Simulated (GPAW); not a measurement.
A run of GPAW 26.7.0 is set up as follows.

The input run.py:

```python
from ase.calculators.mixing import SumCalculator
from ase.filters import FrechetCellFilter
from ase.io import read, write
from ase.optimize import LBFGS
from dftd3.ase import DFTD3
from gpaw import GPAW, PW

atoms = read('POSCAR')

calc = GPAW(mode=PW(600),
            xc='PBE',
            kpts={'size': (8, 8, 4), 'gamma': True},
            occupations={'name': 'fermi-dirac', 'width': 0.05},
            nbands=18,
            convergence={'density': 1e-05, 'forces': 0.0001},
            maxiter=150,
            txt='gpaw.txt')
atoms.calc = SumCalculator([calc, DFTD3(method='pbe', damping='d3bj')])
opt = LBFGS(FrechetCellFilter(atoms), trajectory='relax.traj', logfile='-')
done = opt.run(fmax=0.01, steps=100)
calc.write('gs.gpw')
write('result.traj', atoms)
print('Converged:', done)
print('Cell:', atoms.cell.cellpar().round(4))
print('Volume:', round(atoms.get_volume(), 4))
print(atoms.get_scaled_positions().round(5))
```

The input POSCAR:

```
GaAs
1.0
    3.9935904432      0.0000000000      0.0000000000
   -1.9967952216      3.4585507761      0.0000000000
    0.0000000000      0.0000000000      6.5861091900
As Ga
2 2
Direct
    0.6666666667      0.3333333333      0.8740159000
    0.3333333333      0.6666666667      0.3740159000
    0.6666666667      0.3333333333      0.4999841000
    0.3333333333      0.6666666667      0.9999841000
```

Potentials or basis: GPAW PAW data sets (gpaw-data 1.2.1), pw.

The run is started by

```console
$ OMP_NUM_THREADS=1 python run.py
```

Problem. What does it give for the relaxed volume?

Solution. 23.17 Å³/atom.

Problem. What does it give for the relaxed cell?

Solution. a = 4.018 Å, b = 4.018 Å, c = 6.626 Å, α = 90.00°, β = 90.00°, γ = 120.00°.

Final structure:
```cif
data_structure
_symmetry_space_group_name_H-M 'P 1'
_symmetry_Int_Tables_number 1
_cell_length_a 4.0185
_cell_length_b 4.0185
_cell_length_c 6.6264
_cell_angle_alpha 90.000
_cell_angle_beta 90.000
_cell_angle_gamma 120.000
_cell_volume 92.67
loop_
_atom_site_label
_atom_site_type_symbol
_atom_site_fract_x
_atom_site_fract_y
_atom_site_fract_z
_atom_site_occupancy
As1 As 0.66667 0.33333 0.87385 1
As2 As 0.33333 0.66667 0.37385 1
Ga1 Ga 0.66667 0.33333 0.50015 1
Ga2 Ga 0.33333 0.66667 0.00015 1
```

Caveat: the real-space grid changes only in steps as the cell moves.

Run time: the PBE+D3(BJ) cell relaxation behind this (4 atoms in its input) took 2.6 min on one thread of Arm Neoverse V1. The host was shared, so the time is rough.
